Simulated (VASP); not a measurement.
# Band structure: electronic threshold (eV) in 9 materials

VASP 6.6.1, band structure. Wanted: band energies at the path's corners within 0.02 eV; smallest gap over path and mesh within 0.01 eV.

For each material the setting was tightened step by step while the others stayed fixed. A value counts as enough if it and every tighter one keep the quantity within half of the tolerance of the tightest run.

| Material | Functional | Band energies at the path's corners: electronic threshold (eV) | Smallest gap over path and mesh: electronic threshold (eV) |
|---|---|---|---|
| HfS₂ (P-3m1) | SCAN | 1e-5 | 1e-5 |
| GaAs (F-43m) | r2SCAN | 0.0001 | 0.0001 |
| InP (F-43m) | LAK | 0.0001 | 0.0001 |
| MnO₂ (P4_2/mnm) | PBEsol+U | ≤ 0.001 | 0.0001 |
| BP (F-43m) | revPBE | ≤ 0.001 | 0.0001 |
| CsI (Pm-3m) | AM05 | ≤ 0.001 | 1e-5 |
| MgS (Fm-3m) | r2SCANh | ≤ 0.001 | 0.0001 |
| Si (Fd-3m) | SCAN | ≤ 0.001 | 0.0001 |
| Li₂O (Fm-3m) | AM05 | ≤ 0.001 | 0.0001 |

A ≤ means that even the loosest run tried was enough; a > means that the value before the tightest run was still off, so the need isn't settled.

In 6 of the 9 materials the smallest gap over path and mesh asks for a tighter value than the band energies at the path's corners, and in 3 both need the same.

Cost: 9 timed runs behind this (inputs of 2 to 6 atoms) took 7.1 to 80 min of wall time each (median 20 min), on 1 to 4 MPI ranks of various Intel Xeon processors. Of these: revPBE relaxation, 7.1 min on one MPI rank; r2SCANh relaxation, 80 min on one MPI rank. Launch command of the longest: `mpirun -np 1 vasp_std > vasp.out`. This isn't a like-for-like benchmark. The hosts were shared with other jobs.
